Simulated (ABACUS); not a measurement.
Crystal: GeSe.

```xyz
8
Lattice="10.7900 0.0000 0.0000 0.0000 3.8200 0.0000 0.0000 0.0000 4.3800" Properties=species:S:1:pos:R:3 pbc="T T T"
Se    1.5969    0.9550    2.2031
Se    6.9919    0.9550    4.3669
Se    3.7981    2.8650    0.0131
Se    9.1931    2.8650    2.1769
Ge    9.4844    0.9550    0.4643
Ge    4.0894    0.9550    1.7257
Ge    6.7006    2.8650    2.6543
Ge    1.3056    2.8650    3.9157
```

- Program: ABACUS 3.10.1
- Task: single point
- Functional: PBE
- Potentials or basis: PseudoDojo NC SR 0.4.1 PBE standard
- Cutoff: 1184 eV
- Density cutoff: 4735 eV
- Basis: plane waves
- k mesh: 3 × 7 × 6
- Occupations: fermi-dirac, width 0.05 eV
- Spin: no spin polarisation

On this cell: pressure 3.2 GPa; largest force 0.262 eV/Å; band gap on the k mesh 0.63 eV, indirect (least direct gap 0.73 eV).

The same run follows on a disturbed copy (atoms moved at random, drawn with an rms of 0.05 Å):

```
Se Ge
1.0
    10.79000    0.00000    0.00000
     0.00000    3.82000    0.00000
     0.00000    0.00000    4.38000
Se Ge
4 4
Direct
  0.14429 0.25738 0.50945
  0.64440 0.24965 0.99825
  0.34970 0.74077 0.00189
  0.84708 0.74619 0.48771
  0.87801 0.25006 0.11325
  0.37794 0.25097 0.39055
  0.61839 0.76046 0.61234
  0.12025 0.75127 0.89092
```

**Question.** What changes?

**Answer.** The energy moves by +4.7 meV/atom; pressure 3.7 GPa; largest force 0.564 eV/Å; band gap on the k mesh 0.68 eV, indirect (least direct gap 0.75 eV).

Forces on the atoms (eV/Å):
```
Se  -0.097 -0.176 -0.313
Se  -0.096  0.119  0.077
Se   0.310  0.215 -0.048
Se   0.338  0.092  0.442
Ge   0.146 -0.059 -0.366
Ge   0.113 -0.122  0.095
Ge  -0.358 -0.153 -0.150
Ge  -0.356  0.084  0.263
```

Stress tensor (GPa, compression positive):
```
3.73 0.14 0.04
0.14 3.86 0.21
0.04 0.21 3.61
```

Caveats: an odd mesh through Γ misses points on the zone boundary, where band edges often lie.

Run times: of two timed runs behind this (PBE single point; inputs of 8 atoms), the shorter took 1.7 min of wall time and the longer 3.4 min, on 4 MPI ranks of AMD EPYC 9R45 (Zen 5). Launch command: `OMP_NUM_THREADS=1 mpirun -np 4 abacus > log`. The hosts were shared, so the times are rough.
